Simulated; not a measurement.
**MnNi: all-electron results**

```
Mn Ni
1.0
     2.98000    0.00000    0.00000
     0.00000    2.98000    0.00000
     0.00000    0.00000    2.98000
Mn Ni
1 1
Direct
  0.00000 0.00000 0.00000
  0.50000 0.50000 0.50000
```

Atom numbers follow the list: Mn1, Ni2.

Conventional cell: a = 2.980 Å, b = 2.980 Å, c = 2.980 Å, α = 90.00°, β = 90.00°, γ = 90.00°. Mn (atom 1) has 8 Ni at 2.58 Å as nearest neighbours. Ni (atom 2) has 8 Mn at 2.58 Å as nearest neighbours.

The cell comes from COD entry 1523523, which wasn't checked; take it as a given geometry.

The magnetic state is the one reached from the start moments; no search over orders was made, so it needn't be the ground state.

Levels of theory: DFT, PBE, all-electron LAPW, scalar-relativistic; DFT, PBE, PAW with the program's default frozen-core files, scalar-relativistic; DFT, PBE, all-electron PAW with datasets made for the crystal, scalar-relativistic.

For LAPW: a Γ-centred 12×12×12 k mesh, Fermi–Dirac smearing of 0.05 eV, basis error target 1 meV/atom, spin-polarised from start moments Mn1 4, Ni2 1.5 μB. PAW takes a cutoff of 420 eV at this cell. The crystal-made all-electron datasets (AE datasets) take a cutoff of 280 eV at this cell. The runs share mesh, smearing and spin set-up. Values come from LAPW unless marked.

```json
{
 "Density of states at the Fermi level (0.2 eV bin)": "1.58 states/eV per cell",
 "Moment of the cell": "4.50 μB",
 "Bader charges (from the PAW run)": "Mn1 +0.51, Ni2 -0.51 e",
 "Contact hyperfine fields (crystal-made datasets)": "Mn1 -25.0, Ni2 -26.8 T, core polarisation included, positive along the moment of the spin-up electrons",
 "Moments in the spheres": "Mn1 3.67, Ni2 0.81 μB",
 "Volume per atom": "13.23 Å³"
}
```

Problem. Predict this quantity. Pressure at this cell.

Solution. -7.90 GPa.

Problem. Löwdin charges (with 0.47 e of the cell spilling out of the atomic basis, so their sizes and signs hang on that basis): what does the calculation give?

Solution. Mn1 0.33, Ni2 0.14 e.

Problem. Give the computed value. Band gap.

Solution. none: bands cross the Fermi level, a metal.

Run times: 3 timed runs behind this (inputs of 2 atoms) took 29 to 67 s of wall time each, on one thread (processor not recorded). The program was a development build.
